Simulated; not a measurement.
TlBi$_{2}$: what symmetry allows forces and stress to be

```
CELL_PARAMETERS angstrom
5.38401 0.00000 -0.24182
-2.69201 5.06097 0.12091
-0.14376 0.00000 3.13668
ATOMIC_POSITIONS crystal
Tl 0.00000 0.00000 0.00000
Bi 0.65923 0.31847 0.50000
Bi 0.34077 0.68153 0.50000
```

All numbers below come from DFT PBE, scalar-relativistic, plane waves, PAW.

Settings: cutoff 420 eV, Γ-centred mesh 8×8×12 on the computed 3-atom cell, Gaussian smearing of 0.10 eV; no spin polarisation.

This distorted cell has space group C2/m, with 4 operations.

**Question.** Without a calculation: in which directions can each atom feel a force?

**Answer.** A force must be left unchanged by every operation that keeps its atom in place, so it lies in the space that those operations leave fixed. Atoms that the group maps onto each other feel forces of one size.
```tsv
atom	site symmetry	operations at the site	equivalent to atom	allowed force (Cartesian)
Tl1	2/m	4	1	none
Bi2	2	2	2	along (0.00, 1.00, 0.00)
Bi3	2	2	2	along (0.00, 1.00, 0.00)
```

That leaves 1 independent force component of 9. A relaxation in this cell that keeps the symmetry moves the atoms in these directions alone.

**Question.** And the stress tensor?

**Answer.** It must be invariant under the point group, which leaves 4 independent components: yz, xy vanish.

**Question.** Do the computed values obey this?

**Answer.** Yes. Forces (eV/Å):
```
Tl1  0.000  0.000  0.000
Bi2  0.000  0.268  0.000
Bi3  0.000 -0.268  0.000
```

Stress (GPa, compression positive, xx yy zz yz xz xy): 6.88 6.28 10.91 0.00 1.18 0.00. The program imposes the same operations on density, forces and stress, so this confirms the analysis and is no independent test of the calculation.

Spin–orbit coupling is left out, which can shift energies with elements as heavy as these.

The PBE single point behind this (3 atoms in its input) took 14 s (wall time) on one thread (processor not recorded). Command: `dft run input.yaml --threads 1 --pin off --max-ram 1331MiB --backend cpu --events-out ev --progress --plain --runs-dir out`. The program was a development build.
